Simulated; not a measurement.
CaHCl:

```xyz
6
Lattice="3.8510 0.0000 0.0000 0.0000 3.8510 0.0000 0.0000 0.0000 6.8610" Properties=species:S:1:pos:R:3 pbc="T T T"
Ca    1.9255    0.0000    5.8593
Ca    0.0000    1.9255    1.0017
Cl    1.9255    0.0000    2.0926
Cl    0.0000    1.9255    4.7684
H     1.9255    1.9255    0.0000
H     0.0000    0.0000    0.0000
```

Base run:

```yaml
Program: an electronic-structure code
Functional: PBEsol
Potentials_or_basis: built-in PAW
Cutoff: 420 eV
Density_cutoff: 1680 eV
k_mesh: 7 × 7 × 4
Occupations: fermi-dirac, width 0.05 eV
Spin: no spin polarisation
```

Its results: band gap on the k mesh 4.19 eV, direct; pressure 1.6 GPa; largest force 1.106 eV/Å.

The run is repeated on the same cell with these changes: functional from PBEsol to LDA. What comes out?

Band gap on the k mesh 4.07 eV, direct; pressure -0.7 GPa; largest force 1.060 eV/Å.

LDA binds more tightly than PBEsol, so the same cell stands under less pressure.

Caveats: the PAW data sets come from PBE, with cores solved anew for the run's functional, which leaves a small shift of forces and pressure; forces of over 1 eV/Å show positions far from the minimum, so gaps and moduli don't describe the material at rest.

Not every run made on this cell is shown here.

Wall time of the runs with 6 atoms in the input: PBEsol band structure, 14 s on 2 threads of Arm Neoverse N1; LDA band structure, 15 s on one thread of Intel Xeon at 2.3 GHz. The times give a sense of scale, and aren't a controlled comparison. The hosts were shared, and the program was a development build.
